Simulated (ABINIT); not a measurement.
# HgS (P3_221) in ABINIT: equation of state

How stiff is HgS in PBE, and what volume does it want? The cell is scaled to several volumes.

All numbers are computed with ABINIT 10.8.3 (patched build); they aren't measurements. Logs are shortened: lines on timing, memory, paths and dates and some standing lists are left out, and cuts for length are marked. The log counts tension as positive stress, the text compression.

## (1) Starting point

It takes space group P3_221 (No. 154, trigonal). The conventional cell has a = 4.145 Å, b = 4.145 Å, c = 9.496 Å, α = 90.00°, β = 90.00°, γ = 120.00°. Around Hg (site symmetry 2) lie 2 S at 2.37 Å. S (site symmetry 2) is surrounded by 2 Hg at 2.37 Å.

Measurements of this composition are mostly on another form, of space group No. 152.

## (2) Equation of state, PBE

Contents of run.abi:

```
# Datasets: one volume each
ndtset 7
scalecart1 3*0.9795861087
scalecart2 3*0.9864848297
scalecart3 3*0.9932883884
scalecart4 3*1.0000000000
scalecart5 3*1.0066227096
scalecart6 3*1.0131594038
scalecart7 3*1.0196128224

# Pseudopotentials
pp_dirpath "./"
pseudos "Hg.GGA_PBE-JTH.xml, S.GGA_PBE-JTH.xml"

# Structure
acell 3*1.0
rprim
     7.8329147866     0.0000000000     0.0000000000
    -3.9164573933     6.7835031909     0.0000000000
     0.0000000000     0.0000000000    17.9448392794
ntypat 2
znucl 80 16
natom 6
typat 1 1 1 2 2 2
xred
     0.2802000000     0.2802000000     0.0000000000
     0.0000000000     0.7198000000     0.3333333333
     0.7198000000     0.0000000000     0.6666666667
     0.5111000000     0.5111000000     0.5000000000
     0.0000000000     0.4889000000     0.8333333333
     0.4889000000     0.0000000000     0.1666666667

# Plane-wave basis
ecut 20.0
pawecutdg 40.0
pawxcdev 0

# k points
kptopt 1
ngkpt 8 8 3
nshiftk 1
shiftk 0.0 0.0 0.0

# Exchange and correlation
ixc 11

# Bands and occupations
nband 33
occopt 3
tsmear 0.05 eV

# SCF cycle
nstep 100
tolvrs 1.0e-9

# Output
iomode 3
prtwf 0
prtden 0
prteig 0
prtebands 0
enunit 1
```

Potentials or basis: JTH PAW PBE v2.0.

Launch:

```
mpirun --bind-to none -np 4 abinit run.abi > log 2>&1
```

run.abo:

```text
.Version 10.8.3 of ABINIT
 DATASET    1 : space group P3_2 2 1 (#154); Bravais hP (primitive hexag.)
================================================================================
 Values of the parameters that define the memory need for DATASET  1.
     intxc =       0    ionmov =       0      iscf =      17    lmnmax =      18
     lnmax =       6     mgfft =      72  mpssoang =       3    mqgrid =    5005
     natom =       6  nloc_mem =       2    nspden =       1   nspinor =       1
    nsppol =       1      nsym =       6    n1xccc =       1    ntypat =       2
    occopt =       3   xclevel =       2
       mpw =        3870          nfft =       73728          nkpt =          25
Pmy_natom=         2
 PAW method is used; the additional fine FFT grid is defined by:
   mgfftf=       108    nfftf =    218700
================================================================================
================================================================================
[... 77 lines left out ...]
================================================================================
 Values of the parameters that define the memory need for DATASET  7.
     intxc =       0    ionmov =       0      iscf =      17    lmnmax =      18
     lnmax =       6     mgfft =      75  mpssoang =       3    mqgrid =    5210
     natom =       6  nloc_mem =       2    nspden =       1   nspinor =       1
    nsppol =       1      nsym =       6    n1xccc =       1    ntypat =       2
    occopt =       3   xclevel =       2
       mpw =        4335          nfft =       97200          nkpt =          25
Pmy_natom=         2
 PAW method is used; the additional fine FFT grid is defined by:
   mgfftf=       108    nfftf =    248832
================================================================================
================================================================================

--------------------------------------------------------------------------------
------------- Echo of variables that govern the present computation ------------
--------------------------------------------------------------------------------
 -outvars: echo values of preprocessed input variables --------
            acell      1.0000000000E+00  1.0000000000E+00  1.0000000000E+00 Bohr
              amu      2.00590000E+02  3.20660000E+01
             ecut      2.00000000E+01 Hartree
           enunit           1
              ixc          11
           jdtset        1    2    3    4    5    6    7
         kptrlatt        8    0    0      0    8    0      0    0    3
          kptrlen1     5.27355458E+01
          kptrlen2     5.31069352E+01
          kptrlen3     5.34732015E+01
          kptrlen4     5.38345178E+01
          kptrlen5     5.41910482E+01
          kptrlen6     5.45429480E+01
          kptrlen7     5.48903647E+01
            natom           6
            nband          33
           ndtset           7
            ngfft1         32      32      72
            ngfft2         32      32      72
            ngfft3         32      32      72
            ngfft4         32      32      75
            ngfft5         32      32      75
            ngfft6         32      32      75
            ngfft7         36      36      75
          ngfftdg1         45      45     108
          ngfftdg2         45      45     108
          ngfftdg3         48      48     108
          ngfftdg4         48      48     108
          ngfftdg5         48      48     108
          ngfftdg6         48      48     108
          ngfftdg7         48      48     108
             nkpt          25
            nstep         100
             nsym           6
           ntypat           2
           occopt           3
        pawecutdg      4.00000000E+01 Hartree
         pawxcdev           0
           prtden           0
        prtebands           0
           prteig           0
            prtwf           0
            rprim1     7.6730145156E+00  0.0000000000E+00  0.0000000000E+00
                      -3.8365072578E+00  6.6450254941E+00  0.0000000000E+00
                       0.0000000000E+00  0.0000000000E+00  1.7578515281E+01
            rprim2     7.7270516093E+00  0.0000000000E+00  0.0000000000E+00
                      -3.8635258047E+00  6.6918229900E+00  0.0000000000E+00
                       0.0000000000E+00  0.0000000000E+00  1.7702311721E+01
            rprim3     7.7803433049E+00  0.0000000000E+00  0.0000000000E+00
                      -3.8901716524E+00  6.7379749522E+00  0.0000000000E+00
                       0.0000000000E+00  0.0000000000E+00  1.7824400488E+01
            rprim4     7.8329147866E+00  0.0000000000E+00  0.0000000000E+00
                      -3.9164573933E+00  6.7835031909E+00  0.0000000000E+00
                       0.0000000000E+00  0.0000000000E+00  1.7944839279E+01
            rprim5     7.8847899066E+00  0.0000000000E+00  0.0000000000E+00
                      -3.9423949533E+00  6.8284283626E+00  0.0000000000E+00
                       0.0000000000E+00  0.0000000000E+00  1.8063682739E+01
            rprim6     7.9359912752E+00  0.0000000000E+00  0.0000000000E+00
                      -3.9679956376E+00  6.8727700486E+00  0.0000000000E+00
                       0.0000000000E+00  0.0000000000E+00  1.8180982666E+01
            rprim7     7.9865403532E+00  0.0000000000E+00  0.0000000000E+00
                      -3.9932701766E+00  6.9165468342E+00  0.0000000000E+00
                       0.0000000000E+00  0.0000000000E+00  1.8296788225E+01
          spgroup         154
           tolvrs      1.00000000E-09
           tsmear      1.83746611E-03 Hartree
            typat      1  1  1  2  2  2
           useylm           1
           xangst1     5.6885985694E-01  9.8529417460E-01  0.0000000000E+00
                      -1.4613323520E+00  2.5311018804E+00  3.1007165606E+00
                       2.9226647039E+00  2.6026559093E-16  6.2014331213E+00
                       1.0376312380E+00  1.7972300237E+00  4.6510748409E+00
                      -9.9256097094E-01  1.7191660313E+00  7.7517914016E+00
                       1.9851219419E+00  2.6026559093E-16  1.5503582803E+00
           xangst2     5.7286604425E-01  9.9223309458E-01 -1.7333652914E-16
                      -1.4716237639E+00  2.5489271287E+00  3.1225533122E+00
                       2.9432475278E+00 -2.2933619414E-16  6.2451066243E+00
                       1.0449387410E+00  1.8098869901E+00  4.6838299682E+00
                      -9.9955106722E-01  1.7312732332E+00  7.8063832804E+00
                       1.9991021344E+00 -2.2933619414E-16  1.5612766561E+00
           xangst3     5.7681696944E-01  9.9907629774E-01  3.4906398253E-16
                      -1.4817732141E+00  2.5665064922E+00  3.1440888433E+00
                       2.9635464283E+00 -3.2988267580E-17  6.2881776865E+00
                       1.0521454428E+00  1.8223693639E+00  4.7161332649E+00
                      -1.0064447407E+00  1.7432134260E+00  7.8602221082E+00
[... 52 lines left out ...]
                       2.0149580606E+00  3.4900097361E+00  9.0318413694E+00
                      -1.9274368927E+00  3.3384186265E+00  1.5053068949E+01
                       3.8548737853E+00  0.0000000000E+00  3.0106137898E+00
            xcart6     1.1118323777E+00  1.9257501676E+00 -3.3641575943E-16
                      -2.8561632599E+00  4.9470198810E+00  6.0603275552E+00
                       5.7123265199E+00  0.0000000000E+00  1.2120655110E+01
                       2.0280425704E+00  3.5126727718E+00  9.0904913328E+00
                      -1.9399530672E+00  3.3600972767E+00  1.5150818888E+01
                       3.8799061344E+00  0.0000000000E+00  3.0301637776E+00
            xcart7     1.1189143035E+00  1.9380164230E+00 -6.7711718548E-16
                      -2.8743558731E+00  4.9785304113E+00  6.0989294084E+00
                       5.7487117462E+00 -4.4793639020E-16  1.2197858817E+01
                       2.0409603873E+00  3.5350470870E+00  9.1483941126E+00
                      -1.9523097893E+00  3.3814997473E+00  1.5247323521E+01
                       3.9046195787E+00 -4.4793639020E-16  3.0494647042E+00
             xred      2.8020000000E-01  2.8020000000E-01  0.0000000000E+00
                       1.6588146434E-17  7.1980000000E-01  3.3333333333E-01
                       7.1980000000E-01  7.4014868308E-17  6.6666666667E-01
                       5.1110000000E-01  5.1110000000E-01  5.0000000000E-01
                       1.6588146434E-17  4.8890000000E-01  8.3333333333E-01
                       4.8890000000E-01  7.4014868308E-17  1.6666666667E-01
            znucl       80.00000   16.00000

================================================================================

 chkinp: Checking input parameters for consistency, jdtset=   1.

 chkinp: Checking input parameters for consistency, jdtset=   2.
[... 52 lines left out ...]
- pspini: atom type   2  psp file is ./S.GGA_PBE-JTH.xml
 Pseudopotential format is: paw10
 basis_size (lnmax)=  4 (lmn_size=  8), orbitals=   0   0   1   1
 Spheres core radius: rc_sph= 1.90380259
 Shapefunction is SIN type: shapef(r)=[sin(pi*r/rshp)/(pi*r/rshp)]**2
 Radius for shape functions =  1.40128485
 Compensation charge density is not taken into account in XC energy/potential

   7.45320549E+03                                ecore*ucvol(ha*bohr**3)
--------------------------------------------------------------------------------

================================================================================

--- !BeginCycle
iteration_state: {dtset: 1, }
solver: {iscf: 17, nstep: 100, nline: 4, wfoptalg: 10, }
tolerances: {tolvrs: 1.00E-09, }
...
[... 1641 lines left out ...]
-Cartesian components of stress tensor (GPa)         [Pressure=  5.7489E-01 GPa]
- sigma(1 1)= -7.76489809E-01  sigma(3 2)=  0.00000000E+00
- sigma(2 2)= -7.76489811E-01  sigma(3 1)=  0.00000000E+00
- sigma(3 3)= -1.71676222E-01  sigma(2 1)=  0.00000000E+00

== END DATASET(S) ==============================================================
================================================================================

 -outvars: echo values of variables after computation  --------
            acell      1.0000000000E+00  1.0000000000E+00  1.0000000000E+00 Bohr
           etotal1    -1.5764077730E+02
           etotal2    -1.5764668458E+02
           etotal3    -1.5765131464E+02
           etotal4    -1.5765483571E+02
           etotal5    -1.5765735727E+02
           etotal6    -1.5765897488E+02
           etotal7    -1.5765979269E+02
            fcart1     6.2884439925E-04  1.0891904496E-03 -1.5317819396E-29
                       6.2884439925E-04 -1.0891904496E-03  4.5953458187E-29
                      -1.2576887985E-03  9.5425603478E-19 -1.5317819396E-29
                      -1.0193110004E-02 -1.7654984413E-02 -4.5953458187E-29
                      -1.0193110004E-02  1.7654984413E-02  7.6589096978E-29
                       2.0386220007E-02 -1.3635912248E-18 -4.5953458187E-29
            fcart2     4.0629364430E-04  7.0372123472E-04 -3.5491629304E-29
                       4.0629364430E-04 -7.0372123472E-04  2.5351163788E-29
                      -8.1258728860E-04  2.9507067844E-19 -3.5491629304E-29
                      -8.0047715738E-03 -1.3864671069E-02  5.5772560334E-29
[... 94 lines left out ...]
                       1.0662698859E+00  1.8468336169E+00  4.7794446219E+00
                      -1.0199556784E+00  1.7666150564E+00  7.9657410365E+00
                       2.0399113567E+00  0.0000000000E+00  1.5931482073E+00
           xangst6     5.8835635620E-01  1.0190631019E+00 -1.7802355316E-16
                      -1.5114165068E+00  2.6178501811E+00  3.2069872306E+00
                       3.0228330135E+00  0.0000000000E+00  6.4139744613E+00
                       1.0731939103E+00  1.8588263789E+00  4.8104808460E+00
                      -1.0265789527E+00  1.7780869041E+00  8.0174680766E+00
                       2.0531579054E+00  0.0000000000E+00  1.6034936153E+00
           xangst7     5.9210394995E-01  1.0255541247E+00 -3.5831498342E-16
                      -1.5210436230E+00  2.6345248357E+00  3.2274144516E+00
                       3.0420872461E+00 -2.3703772947E-16  6.4548289033E+00
                       1.0800297246E+00  1.8706663566E+00  4.8411216775E+00
                      -1.0331178484E+00  1.7894126037E+00  8.0685361291E+00
                       2.0662356969E+00 -2.3703772947E-16  1.6137072258E+00
             xred      2.8020000000E-01  2.8020000000E-01  0.0000000000E+00
                       1.6588146434E-17  7.1980000000E-01  3.3333333333E-01
                       7.1980000000E-01  7.4014868308E-17  6.6666666667E-01
                       5.1110000000E-01  5.1110000000E-01  5.0000000000E-01
                       1.6588146434E-17  4.8890000000E-01  8.3333333333E-01
                       4.8890000000E-01  7.4014868308E-17  1.6666666667E-01
 Calculation completed.
```

Run time: 9.9 min. Hardware: 4 MPI ranks of Arm Neoverse V1, shared host; peak memory 0.84 GiB.

What came out:

| Item | Value |
| --- | --- |
| Equilibrium volume | 25.27 Å³/atom (rough: see the caveat) |
| Bulk modulus at fixed shape and positions | 55 GPa (rough) |

Energy against volume, from the lowest point:
| volume (Å³/atom) | energy (meV/atom) |
| --- | --- |
| 22.136 | 86.24 |
| 22.607 | 59.45 |
| 23.078 | 38.45 |
| 23.549 | 22.48 |
| 24.020 | 11.05 |
| 24.491 | 3.71 |
| 24.962 | 0.00 |

Caveat: pressures at fixed basis lie under the slope of the energies; the minimum lies near or beyond the end of the volumes run; the cell was scaled at fixed shape and fractional positions, which overstates the stiffness of a crystal with free parameters, most of all of layers and chains.
